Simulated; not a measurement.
A first try at a check of PAW against all-electron LAPW of AsP, space group R3m, using the program through its Python package.

The script, `asp.py`:
```python
"""PAW against all-electron LAPW for AsP."""

import dft as az
import numpy as np


def count_gap(report):
    # lowest empty less highest filled band, counting bands; zero where they overlap
    return max(report.get("gap_by_band_count_ev") or 0.0, 0.0)


def main() -> None:
    crystal = (
        az.Lattice.from_parameters(3.948564, 3.948564, 3.948564, alpha=55.63526, beta=55.63526, gamma=55.63526)
        .atom("P", (0.772523, 0.772523, 0.772523))
        .atom("As", (0.227477, 0.227477, 0.227477))
    )

    calculation = (
        crystal.calculation()
        .kpoints(8)
        .occupations("fixed")
        .functional(az.Functional.PBESOL)
        .stress()
        .forces()
        .band_table()
    )
    variants = {
        "PAW": calculation.pseudopotentials("paw"),
        "LAPW": calculation.pseudopotentials("all_electron", lapw=True),
    }
    # totals differ by the cores that each treatment holds, so compare what does not depend on them
    rows = []
    for label, variant in variants.items():
        data = variant.run(threads=1).report
        levels = np.array(data["eigenvalues_ev"][0]) - data["fermi_energy_ev"]
        print(label, "levels at the first k-point near E_F:", np.round(levels[np.abs(levels) < 5], 3))
        rows.append((label, data["n_electrons"], np.trace(data["stress_gpa"]) / 3, count_gap(data)))
    print("     treatment  electrons in bands           P GPa  gap by band count eV")
    for row in rows:
        print(f"{str(row[0]):>14s}  {row[1]:18.1f}  {row[2]:14.3f}  {row[3]:20.3f}")


if __name__ == "__main__":
    main()
```

Running `python asp.py` prints:
```text
DeckWarning: basis.ecutwfc = 420 eV, auto-derived from the records' recommended cutoffs: set by P (normal level)
RunWarning: iter 1: σ=0 fill of 10 bands saw a band overlap (occupied 9.9391 eV > unoccupied 9.5266 eV) — on an unconverged iterate often a transient of an unconverged empty band; one that stands at [...]
RunWarning: the bands overlap at the fill by count (10 filled at each k-point of a channel): the highest filled level, 9.915640 eV at k-index 47, stands 0.3983 eV over the lowest empty one, 9.517375 [...]
PAW levels at the first k-point near E_F: [-2.642 -2.451 -2.451  1.483  2.721  2.721]
LAPW levels at the first k-point near E_F: [-2.647 -2.455 -2.455  1.484  2.718  2.718]
     treatment  electrons in bands           P GPa  gap by band count eV
           PAW                20.0          -3.600                 0.000
          LAPW                36.0          -3.592                 0.000
```
(Warnings from the package without file and line, shortened, repeats left out.)

No error stopped it. What is wrong with the input all the same?

The fault: fixed occupations, though the bands overlap at this level of theory. Mended:

```diff
--- before
+++ after
@@ -21,3 +21,3 @@
         .kpoints(8)
-        .occupations("fixed")
+        .occupations("fermi_dirac", width=0.05)
         .functional(az.Functional.PBESOL)
```

With that change:

```console
$ python asp.py
DeckWarning: basis.ecutwfc = 420 eV, auto-derived from the records' recommended cutoffs: set by P (normal level)
PAW levels at the first k-point near E_F: [-2.643 -2.454 -2.454  1.477  2.719  2.719]
LAPW levels at the first k-point near E_F: [-2.647 -2.456 -2.456  1.481  2.718  2.718]
     treatment  electrons in bands           P GPa  gap by band count eV
           PAW                20.0          -3.688                 0.000
          LAPW                36.0          -3.680                 0.000
```
(Warnings from the package without file and line.)

What to keep in mind:
- The computed bands are complete only to about 4.6 eV above the Fermi level.
- The mesh is modest for a metal, so energies can be off by several to tens of meV an atom and pressures by half a GPa or more; differences at equal mesh fare better.
- A gap by band count of zero or less means overlapping bands, a metal.
- This cell is a computed structure, which may not be the phase found in nature.
- Levels are Kohn-Sham eigenvalues on this mesh, without spin-orbit coupling.
- Pressure is positive in compression; the treatments may keep other shells as core, so totals and counts of electrons can differ.
- It ran for 30 s on 1 thread of Arm Neoverse V1, with other jobs on the host, peak memory 0.49 GiB.
